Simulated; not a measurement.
Ga$_{2}$Cu: how the axes shrink under pressure

Ga$_{2}$Cu, P4/mmm, a = 2.820 Å, c = 5.734 Å. The structure is a COD entry; whether it is the stable form wasn't checked. The program: r2SCAN, PAW, 500 eV, Γ-centred 16×16×8 mesh on 3 atoms, Gaussian smearing 0.10 eV; no spin polarisation. Cell and atoms are relaxed at each pressure, and no other structure is tried, so the rows at high pressure may lie past a change of phase. y = 100 ln(c/c0) with c0 = 5.7343 Å, so nearly a change in per cent. The pressures are the targets, met within 0.04 GPa.

```tsv
P (GPa)	y	100 ln(a/a0)
-3.0	?	?
0.0	0.00	0.00
3.0	-0.75	-1.15
8.0	-1.69	-2.79
15.0	-2.64	-4.72
30.0	-4.11	-7.87
60.0	-6.10	-12.30
```

Task: Fit y = c1 P + c2 P² to the other rows, give the linear compressibility along c, and predict the missing y.

Result: Least squares on the rows shown. y = −0.1900 P + 0.001486 P². The linear compressibility along c is −c1/100 = 1.90 per TPa, against 3.38 along a from the same fit to the last column (its missing entry is 1.33): the crystal is softer along a at low pressure. The runs next to zero pressure give 2.66 and 4.14, so a parabola over the whole range misstates the start. With a term in P³ added, the coefficient of P becomes -0.2417, 27 % more, which shows how far this figure hangs on the form. At P = -3.0 the fit asked for gives 0.58. The run gave 0.84, so the fit is 0.26 too low, within twice the rms miss on the fitted rows (0.19).

Timing: 7 of the runs behind this (inputs of 3 atoms) needed 1.8 to 2.4 min of wall time each (median 2.2 min), on one thread of Arm Neoverse V2 or Intel Xeon Platinum 8259CL (Skylake/Cascade Lake). Of these: r2SCAN cell relaxation, 2.2 min. Launch command: `dft run input.yaml --threads 1 --pin off --max-ram 2560MiB --backend cpu --events-out ev --progress --plain --runs-dir out`. The hosts were shared, so the times are rough. The program was a development build.
